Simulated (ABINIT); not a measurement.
# LiCl (Fm-3m) in ABINIT: further runs

The runs below take LiCl through equation of state, band structure, with LDA, WC.

Program: ABINIT 10.8.3 (patched build). These are calculated values, not measurements. Logs are shortened: lines on timing, memory, paths and dates and some standing lists are left out, and cuts for length are marked. The log counts tension as positive stress, the text compression.

## 1. Starting point

Symmetry: Fm-3m, No. 225, cubic system. Conventional cell: a = 5.130 Å, b = 5.130 Å, c = 5.130 Å, α = 90.00°, β = 90.00°, γ = 90.00°. Cl (site symmetry m-3m) has 6 Li at 2.56 Å as nearest neighbours. Li (site symmetry m-3m) is surrounded by 6 Cl at 2.56 Å.

## 2. Equation of state, LDA

run.abi

```
ndtset 7
getwfk -1
scalecart1 3*0.9795861087
scalecart2 3*0.9864848297
scalecart3 3*0.9932883884
scalecart4 3*1.0000000000
scalecart5 3*1.0066227096
scalecart6 3*1.0131594038
scalecart7 3*1.0196128224

pp_dirpath "./"
pseudos "Cl.hgh, Li.hgh"

acell 3.6271325184 3.6271325184 3.6271325184 Angstrom
rprim
     0.0000000000     0.7071067812     0.7071067812
     0.7071067812     0.0000000000     0.7071067812
     0.7071067812     0.7071067812     0.0000000000
ntypat 2
znucl 17 3
natom 2
typat 1 2
xred
     0.5000000000     0.5000000000     0.5000000000
     0.0000000000     0.0000000000     0.0000000000

ecut 32.0

kptopt 1
ngkpt 9 9 9
nshiftk 1
shiftk 0.0 0.0 0.0

ixc 7

nband 8
occopt 3
tsmear 0.00183747

nstep 100
tolvrs 1.0e-10

iomode 3
prtwf 1
prtden 0
prteig 0
prtebands 0
enunit 1
```

Potentials or basis: HGH LDA.

Started as:

```
$ abinit run.abi > log 2>&1
```

run.abo:

```text
.Version 10.8.3 of ABINIT
 DATASET    1 : space group Fm -3 m (#225); Bravais cF (face-center cubic)
================================================================================
 Values of the parameters that define the memory need for DATASET  1.
     intxc =       0    ionmov =       0      iscf =       7    lmnmax =       3
     lnmax =       3     mgfft =      36  mpssoang =       2    mqgrid =    3001
     natom =       2  nloc_mem =       1    nspden =       1   nspinor =       1
    nsppol =       1      nsym =      48    n1xccc =       0    ntypat =       2
    occopt =       3   xclevel =       1
       mpw =        1868          nfft =       46656          nkpt =          35
================================================================================
================================================================================
[... 61 lines left out ...]
 DATASET    7 : space group Fm -3 m (#225); Bravais cF (face-center cubic)
================================================================================
 Values of the parameters that define the memory need for DATASET  7.
     intxc =       0    ionmov =       0      iscf =       7    lmnmax =       3
     lnmax =       3     mgfft =      36  mpssoang =       2    mqgrid =    3001
     natom =       2  nloc_mem =       1    nspden =       1   nspinor =       1
    nsppol =       1      nsym =      48    n1xccc =       0    ntypat =       2
    occopt =       3   xclevel =       1
       mpw =        2106          nfft =       46656          nkpt =          35
================================================================================
================================================================================

--------------------------------------------------------------------------------
------------- Echo of variables that govern the present computation ------------
--------------------------------------------------------------------------------
 -outvars: echo values of preprocessed input variables --------
            acell      6.8542870822E+00  6.8542870822E+00  6.8542870822E+00 Bohr
              amu      3.54527000E+01  6.94100000E+00
             ecut      3.20000000E+01 Hartree
           enunit           1
           getwfk          -1
              ixc           7
           jdtset        1    2    3    4    5    6    7
         kptrlatt        9    0    0      0    9    0      0    0    9
          kptrlen1     6.04292797E+01
          kptrlen2     6.08548520E+01
          kptrlen3     6.12745539E+01
          kptrlen4     6.16885837E+01
          kptrlen5     6.20971293E+01
          kptrlen6     6.25003687E+01
          kptrlen7     6.28984710E+01
            natom           2
            nband           8
           ndtset           7
            ngfft          36      36      36
             nkpt          35
            nstep         100
             nsym          48
           ntypat           2
           occopt           3
           prtden           0
        prtebands           0
           prteig           0
            rprim1     0.0000000000E+00  6.9267198023E-01  6.9267198023E-01
                       6.9267198023E-01  0.0000000000E+00  6.9267198023E-01
                       6.9267198023E-01  6.9267198023E-01  0.0000000000E+00
            rprim2     0.0000000000E+00  6.9755011263E-01  6.9755011263E-01
                       6.9755011263E-01  0.0000000000E+00  6.9755011263E-01
                       6.9755011263E-01  6.9755011263E-01  0.0000000000E+00
            rprim3     0.0000000000E+00  7.0236095512E-01  7.0236095512E-01
                       7.0236095512E-01  0.0000000000E+00  7.0236095512E-01
                       7.0236095512E-01  7.0236095512E-01  0.0000000000E+00
            rprim4     0.0000000000E+00  7.0710678120E-01  7.0710678120E-01
                       7.0710678120E-01  0.0000000000E+00  7.0710678120E-01
                       7.0710678120E-01  7.0710678120E-01  0.0000000000E+00
            rprim5     0.0000000000E+00  7.1178974407E-01  7.1178974407E-01
                       7.1178974407E-01  0.0000000000E+00  7.1178974407E-01
                       7.1178974407E-01  7.1178974407E-01  0.0000000000E+00
            rprim6     0.0000000000E+00  7.1641188486E-01  7.1641188486E-01
                       7.1641188486E-01  0.0000000000E+00  7.1641188486E-01
                       7.1641188486E-01  7.1641188486E-01  0.0000000000E+00
            rprim7     0.0000000000E+00  7.2097514092E-01  7.2097514092E-01
                       7.2097514092E-01  0.0000000000E+00  7.2097514092E-01
                       7.2097514092E-01  7.2097514092E-01  0.0000000000E+00
          spgroup         225
           tolvrs      1.00000000E-10
           tsmear      1.83747000E-03 Hartree
            typat      1  2
           xangst1     2.5124130641E+00  2.5124130641E+00  2.5124130641E+00
                       0.0000000000E+00  0.0000000000E+00  0.0000000000E+00
           xangst2     2.5301066967E+00  2.5301066967E+00  2.5301066967E+00
                       0.0000000000E+00  0.0000000000E+00  0.0000000000E+00
           xangst3     2.5475562600E+00  2.5475562600E+00  2.5475562600E+00
                       0.0000000000E+00  0.0000000000E+00  0.0000000000E+00
           xangst4     2.5647700001E+00  2.5647700001E+00  2.5647700001E+00
                       0.0000000000E+00  0.0000000000E+00  0.0000000000E+00
           xangst5     2.5817557270E+00  2.5817557270E+00  2.5817557270E+00
                       0.0000000000E+00  0.0000000000E+00  0.0000000000E+00
           xangst6     2.5985208442E+00  2.5985208442E+00  2.5985208442E+00
                       0.0000000000E+00  0.0000000000E+00  0.0000000000E+00
           xangst7     2.6150723786E+00  2.6150723786E+00  2.6150723786E+00
                       0.0000000000E+00  0.0000000000E+00  0.0000000000E+00
            xcart1     4.7477726063E+00  4.7477726063E+00  4.7477726063E+00
                       0.0000000000E+00  0.0000000000E+00  0.0000000000E+00
            xcart2     4.7812087262E+00  4.7812087262E+00  4.7812087262E+00
                       0.0000000000E+00  0.0000000000E+00  0.0000000000E+00
            xcart3     4.8141836217E+00  4.8141836217E+00  4.8141836217E+00
                       0.0000000000E+00  0.0000000000E+00  0.0000000000E+00
            xcart4     4.8467128761E+00  4.8467128761E+00  4.8467128761E+00
                       0.0000000000E+00  0.0000000000E+00  0.0000000000E+00
            xcart5     4.8788112480E+00  4.8788112480E+00  4.8788112480E+00
                       0.0000000000E+00  0.0000000000E+00  0.0000000000E+00
            xcart6     4.9104927279E+00  4.9104927279E+00  4.9104927279E+00
                       0.0000000000E+00  0.0000000000E+00  0.0000000000E+00
            xcart7     4.9417705949E+00  4.9417705949E+00  4.9417705949E+00
                       0.0000000000E+00  0.0000000000E+00  0.0000000000E+00
             xred      5.0000000000E-01  5.0000000000E-01  5.0000000000E-01
                       0.0000000000E+00  0.0000000000E+00  0.0000000000E+00
            znucl       17.00000    3.00000

================================================================================

 chkinp: Checking input parameters for consistency, jdtset=   1.

 chkinp: Checking input parameters for consistency, jdtset=   2.

 chkinp: Checking input parameters for consistency, jdtset=   3.

 chkinp: Checking input parameters for consistency, jdtset=   4.
[... 22 lines left out ...]
 Real(R)+Recip(G) space primitive vectors, cartesian coordinates (Bohr,Bohr^-1):
 R(1)=  0.0000000  4.7477726  4.7477726  G(1)= -0.1053125  0.1053125  0.1053125
 R(2)=  4.7477726  0.0000000  4.7477726  G(2)=  0.1053125 -0.1053125  0.1053125
 R(3)=  4.7477726  4.7477726  0.0000000  G(3)=  0.1053125  0.1053125 -0.1053125
 Unit cell volume ucvol=  2.1404236E+02 bohr^3
 Angles (23,13,12)=  6.00000000E+01  6.00000000E+01  6.00000000E+01 degrees

 getcut: wavevector=  0.0000  0.0000  0.0000  ngfft=  36  36  36
         ecut(hartree)=     32.000   => boxcut(ratio)=   2.10551

--- Pseudopotential description ------------------------------------------------
- pspini: atom type   1  psp file is ./Cl.hgh
    3    1    1    0      2001   0.00000      pspcod,pspxc,lmax,lloc,mmax,r2well

 pspatm : COMMENT -
  the projectors are not normalized,
  so that the KB energies are not consistent with
  definition in PRB44, 8503 (1991).
  However, this does not influence the results obtained hereafter.

- pspini: atom type   2  psp file is ./Li.hgh
    3    1    1    0      2001   0.00000      pspcod,pspxc,lmax,lloc,mmax,r2well

 pspatm : COMMENT -
  the projectors are not normalized,
  so that the KB energies are not consistent with
  definition in PRB44, 8503 (1991).
  However, this does not influence the results obtained hereafter.

  -3.29533741E+01                                ecore*ucvol(ha*bohr**3)
--------------------------------------------------------------------------------

================================================================================

--- !BeginCycle
iteration_state: {dtset: 1, }
solver: {iscf: 7, nstep: 100, nline: 4, wfoptalg: 0, }
tolerances: {tolvrs: 1.00E-10, }
...

     iter   Etot(hartree)      deltaE(h)  residm     vres2
 ETOT  1  -15.343546860467    -1.534E+01 4.025E-02 1.698E+02
 ETOT  2  -15.381972686853    -3.843E-02 1.009E-03 9.228E+00
 ETOT  3  -15.384092587820    -2.120E-03 1.509E-04 4.429E-01
 ETOT  4  -15.384152794786    -6.021E-05 3.838E-04 1.506E-03
 ETOT  5  -15.384152891436    -9.665E-08 1.050E-05 8.580E-05
 ETOT  6  -15.384152897082    -5.645E-09 3.785E-05 1.348E-06
 ETOT  7  -15.384152897177    -9.516E-11 1.198E-06 7.641E-09
 ETOT  8  -15.384152897178    -8.278E-13 5.677E-06 1.730E-11
[... 973 lines left out ...]
 Cartesian components of stress tensor (hartree/bohr^3)
  sigma(1 1)=  1.57354324E-04  sigma(3 2)=  0.00000000E+00
  sigma(2 2)=  1.57354324E-04  sigma(3 1)=  0.00000000E+00
  sigma(3 3)=  1.57354324E-04  sigma(2 1)=  0.00000000E+00

-Cartesian components of stress tensor (GPa)         [Pressure= -4.6295E+00 GPa]
- sigma(1 1)=  4.62952406E+00  sigma(3 2)=  0.00000000E+00
- sigma(2 2)=  4.62952406E+00  sigma(3 1)=  0.00000000E+00
- sigma(3 3)=  4.62952406E+00  sigma(2 1)=  0.00000000E+00

== END DATASET(S) ==============================================================
================================================================================

 -outvars: echo values of variables after computation  --------
            acell      6.8542870822E+00  6.8542870822E+00  6.8542870822E+00 Bohr
           etotal1    -1.5384152897E+01
           etotal2    -1.5383960230E+01
           etotal3    -1.5383669811E+01
           etotal4    -1.5383287107E+01
           etotal5    -1.5382829584E+01
           etotal6    -1.5382302114E+01
           etotal7    -1.5381710567E+01
            fcart1    -0.0000000000E+00 -0.0000000000E+00 -0.0000000000E+00
                      -0.0000000000E+00 -0.0000000000E+00 -0.0000000000E+00
            fcart2    -0.0000000000E+00 -0.0000000000E+00 -0.0000000000E+00
                      -0.0000000000E+00 -0.0000000000E+00 -0.0000000000E+00
            fcart3    -0.0000000000E+00 -0.0000000000E+00 -0.0000000000E+00
                      -0.0000000000E+00 -0.0000000000E+00 -0.0000000000E+00
            fcart4    -0.0000000000E+00 -0.0000000000E+00 -0.0000000000E+00
                      -0.0000000000E+00 -0.0000000000E+00 -0.0000000000E+00
            fcart5    -0.0000000000E+00 -0.0000000000E+00 -0.0000000000E+00
                      -0.0000000000E+00 -0.0000000000E+00 -0.0000000000E+00
            fcart6    -0.0000000000E+00 -0.0000000000E+00 -0.0000000000E+00
                      -0.0000000000E+00 -0.0000000000E+00 -0.0000000000E+00
            fcart7    -0.0000000000E+00 -0.0000000000E+00 -0.0000000000E+00
                      -0.0000000000E+00 -0.0000000000E+00 -0.0000000000E+00
            rprim1     0.0000000000E+00  6.9267198023E-01  6.9267198023E-01
[... 30 lines left out ...]
           strten6     1.4486381997E-04  1.4486381997E-04  1.4486381997E-04
                       0.0000000000E+00  0.0000000000E+00  0.0000000000E+00
           strten7     1.5735432444E-04  1.5735432444E-04  1.5735432444E-04
                       0.0000000000E+00  0.0000000000E+00  0.0000000000E+00
           xangst1     2.5124130641E+00  2.5124130641E+00  2.5124130641E+00
                       0.0000000000E+00  0.0000000000E+00  0.0000000000E+00
           xangst2     2.5301066967E+00  2.5301066967E+00  2.5301066967E+00
                       0.0000000000E+00  0.0000000000E+00  0.0000000000E+00
           xangst3     2.5475562600E+00  2.5475562600E+00  2.5475562600E+00
                       0.0000000000E+00  0.0000000000E+00  0.0000000000E+00
           xangst4     2.5647700001E+00  2.5647700001E+00  2.5647700001E+00
                       0.0000000000E+00  0.0000000000E+00  0.0000000000E+00
           xangst5     2.5817557270E+00  2.5817557270E+00  2.5817557270E+00
                       0.0000000000E+00  0.0000000000E+00  0.0000000000E+00
           xangst6     2.5985208442E+00  2.5985208442E+00  2.5985208442E+00
                       0.0000000000E+00  0.0000000000E+00  0.0000000000E+00
           xangst7     2.6150723786E+00  2.6150723786E+00  2.6150723786E+00
                       0.0000000000E+00  0.0000000000E+00  0.0000000000E+00
             xred      5.0000000000E-01  5.0000000000E-01  5.0000000000E-01
                       0.0000000000E+00  0.0000000000E+00  0.0000000000E+00
 Calculation completed.
```

It took 36 s on 1 thread of AMD EPYC 9R45 (Zen 5), shared host; peak memory 0.1 GiB.

What came out:

* Equilibrium volume: 15.47 Å³/atom (rough: see the caveat)
* Bulk modulus: 38 GPa (rough)

Energy against volume, from the lowest point:
| volume (Å³/atom) | energy (meV/atom) |
| --- | --- |
| 15.859 | 0.00 |
| 16.196 | 2.62 |
| 16.534 | 6.57 |
| 16.871 | 11.78 |
| 17.209 | 18.00 |
| 17.546 | 25.18 |
| 17.883 | 33.23 |

Caveat: the cutoff is too short for stress, so the log's stress isn't used; pressures at fixed basis lie under the slope of the energies; the minimum lies near or beyond the end of the volumes run; HGH potentials are hard and often keep d shells in the core, so these values are rough.

(Continued in part 2 of 2.)
